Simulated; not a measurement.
**Co: one input, then a changed one**

The geometry is COD entry 9010968, unchecked; take it as a test cell.

First run: DFT, r2SCAN, all-electron LAPW, scalar-relativistic.

Command: `dft run input.yaml --threads 1 --pin off --max-ram 3072MiB --backend cpu --events-out ev --progress --plain --runs-dir out` The run took about 110 s on 1 thread of a shared machine.

```yaml
crystal:
  lattice:
    - [0.0, 1.7721, 1.7721]
    - [1.7721, 0.0, 1.7721]
    - [1.7721, 1.7721, 0.0]
  atoms:
    - { symbol: Co, position: [0.0, 0.0, 0.0], spin: 2.0 }
magnetization:
  spin_polarized: true
kpoints:
  mp_grid: { grid: [16, 16, 16] }
scf:
  occupations: { method: fermi_dirac, width: 0.05 }
hamiltonian:
  xc: r2scan
  pseudopotentials: { kind: all_electron, lapw: { basis_error: 0.001 } }
output:
  forces: true
  stress: true
relax:
  f_tol: 0.005
  max_steps: 80
  cell: {}
```

Result: converged; relaxed volume 10.844 Å³/atom; moment 1.82 μB; 37 SCF iterations in all.

A second run of a changed input logged this at its end:

```
Error: inconsistent input (scf.occupations.method, magnetization): a σ = 0 step fill (method: fixed, or a smearing width below the step floor) cannot realise an odd electron count (17) without a locked total moment — the per-k integer fill puts the same N_el/2 bands in each spin channel; set magnetization.spin_polarized: true with magnetization.spin_locking.lock_magnetization: hard and an odd magnetization.initial_magnetization (the unpaired electron then fills one channel), or use a smearing method with a finite width, such as fermi_dirac
```

Problem. What was wrong with the input?

Solution. Fixed occupations whatever the gap, by this change (others could give a like log):
```diff
@@ -11,5 +11,6 @@
   mp_grid: { grid: [16, 16, 16] }
 scf:
-  occupations: { method: fermi_dirac, width: 0.05 }
+  occupations: { method: fixed }
+  max_iter: 60
 hamiltonian:
   xc: r2scan
```
